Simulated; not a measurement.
## TiOs under changes of volume

One of the cells (14.609 Å³/atom); the others are scaled copies at fixed shape and fractional positions:

```
CELL_PARAMETERS angstrom
3.08000 0.00000 0.00000
0.00000 3.08000 0.00000
0.00000 0.00000 3.08000
ATOMIC_POSITIONS crystal
Os 0.00000 0.00000 0.00000
Ti 0.50000 0.50000 0.50000
```

* Program: an electronic-structure code
* Functional: PBEsol
* Potentials or basis: built-in PAW
* Cutoff: 420 eV (not typed: the program's choice for these potentials)
* k mesh: 9 × 9 × 9
* Occupations: fermi-dirac, width 0.05 eV
* Spin: no spin polarisation

```tsv
volume (Å³/atom)	energy over the lowest point (meV/atom)	pressure (GPa)
13.733	?	?
14.025	6.32	6.5
14.317	0.00	0.7
14.609	3.58	-4.4
14.901	16.00	-9.1
15.193	36.40	-13.3
15.486	63.98	-17.0
```

Task: What does the run at 13.733 Å³/atom give?

Result: Energy over the lowest point 23.77 meV/atom; pressure 12.9 GPa.

Worked out: A Birch-Murnaghan fit of order 3 (a polynomial in V^(-2/3)) to the other rows has its minimum at 14.35 Å³/atom with B0 = V·E''(V) = 263 GPa and B' = 4.4. It gives 23.70 meV/atom at 13.733 Å³/atom, against the run's 23.77, and -dE/dV = 12.8 GPa, against 12.9.

Energies are extrapolated to zero smearing.

Caveats: the PAW data sets come from PBE, with cores solved anew for the run's functional, which leaves a small shift of forces and pressure.

Cost: 7 timed runs behind this (PBEsol single point; inputs of 2 atoms) needed 0.9 to 1.2 s of wall time each (median 0.98 s), on 2 threads of Arm Neoverse V1. Launch command: `dft run input.yaml --threads 2 --pin off --max-ram 5632MiB --backend cpu --events-out ev --progress --plain --runs-dir out`. The hosts were shared, so the times are rough. The program was a development build.
